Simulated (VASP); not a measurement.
## ZrB: single point with PBE+D3(BJ)

ZrB:

```
Zr B
1.0
     0.00000    2.32500    2.32500
     2.32500    0.00000    2.32500
     2.32500    2.32500    0.00000
Zr B
1 1
Direct
  0.00000 0.00000 0.00000
  0.50000 0.50000 0.50000
```

```json
{"Program": "VASP 6.6.1", "Task": "single point", "Functional": "PBE", "Dispersion": "D3(BJ)", "Potentials or basis": "VASP PAW PBE potentials, release 64 (Zr_sv, B)", "Cutoff": "520 eV", "k mesh": "6 × 6 × 6", "Occupations": "gaussian, width 0.1 eV", "Spin": "no spin polarisation", "Dipole correction": "no", "Further INCAR settings": "ALGO = Fast; EDIFF = 1e-06; NBANDS = 14"}
```

```
Pressure                   : 29.0 GPa
Band gap on the k mesh     : none (metal or under the smearing width)
Dispersion energy per atom : -0.451 eV
```

Levels at points of the mesh, in eV from the Fermi level:
```tsv
k point	band 6	band 7	band 8	band 9	band 10	band 11
(0.00, 0.00, 0.00)	2.10	2.10	2.10	3.88	3.88	4.00
(0.50, 0.00, 0.00)	-3.43	-1.23	-1.23	5.95	5.95	7.55
(0.50, 0.50, 0.00)	-0.94	-0.12	2.73	2.73	5.65	7.11
```

It took 5 s on 1 thread of AMD EPYC 9R45 96-Core Processor (Zen 5), with other jobs on the host, peak memory 0.12 GiB.

Caveat: the k mesh is coarse (spacing up to 0.39 Å⁻¹), so the values aren't converged; the pressure on the cell as given is tens of GPa; pairwise dispersion overbinds metals, which lowers pressure and volume.
